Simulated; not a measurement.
Relaxed bulk YTiGe:

```
Y Ti Ge
1.0
     4.01075    0.00000    0.00000
     0.00000    4.01075    0.00000
     0.00000    0.00000    7.59028
Y Ti Ge
2 2 2
Direct
  0.50000 0.00000 0.65652
  0.00000 0.50000 0.34348
  0.00000 0.00000 0.00000
  0.50000 0.50000 0.00000
  0.50000 0.00000 0.24299
  0.00000 0.50000 0.75701
```

Miller indices refer to the conventional cell of P4/nmm (No. 129), a = 4.011 Å, b = 4.011 Å, c = 7.590 Å, α = 90.00°, β = 90.00°, γ = 90.00°.

The (001) slab of 10 planes, 13.3 Å thick with 15 Å of vacuum as cut; outer planes Ti (top) and Ge (bottom).

All numbers below come from DFT PBEsol, scalar-relativistic, plane waves, PAW. Settings: cutoff 420 eV, Γ-centred mesh 9×9×1 on the computed 12-atom cell, Gaussian smearing of 0.10 eV; no spin polarisation. The cell repeats along c with a dipole correction in the vacuum.

Results for the relaxed slab:

```yaml
Surface_energy_mean_of_both_faces: 1.99 J/m²
Work_function: 4.33 eV (top), 4.44 eV (bottom)
Dipole_of_the_slab_along_+c_per_cell: 0.01 e·Å
```

Relaxation lowers the energy by 0.149 J/m² a face; the largest move is 0.277 Å.

```
plane (bottom to top) atoms spacing to next, bulk (Å) relaxed (Å) change (%)
                    1     Ge                      0.763        0.266       -65.2
                    2      Y                      2.376        2.558        +7.7
                    3      Y                      0.763        0.828        +8.6
                    4     Ge                      1.844        1.821        -1.3
                    5    Ti2                      1.844        1.832        -0.7
                    6     Ge                      0.763        0.771        +1.1
                    7      Y                      2.376        2.375        -0.1
                    8      Y                      0.763        0.771        +1.1
                    9     Ge                      1.844        1.810        -1.8
                   10    Ti2
```

Spin polarisation was left out, and a magnetic state may lie lower. In some of the runs charge leaks into the vacuum, so their work functions can be off.

Wall times, where recorded: PBEsol single point (2 runs, 6 to 12 atoms), 15 to 67 s each on one thread (processor not recorded); PBEsol cell relaxation (6 atoms), 2.4 min on one thread of Arm Neoverse V1; PBEsol relaxation (12 atoms), 7.1 min on one thread (processor not recorded). This isn't a like-for-like benchmark. Some hosts were shared, so the times are rough. The program was a development build.
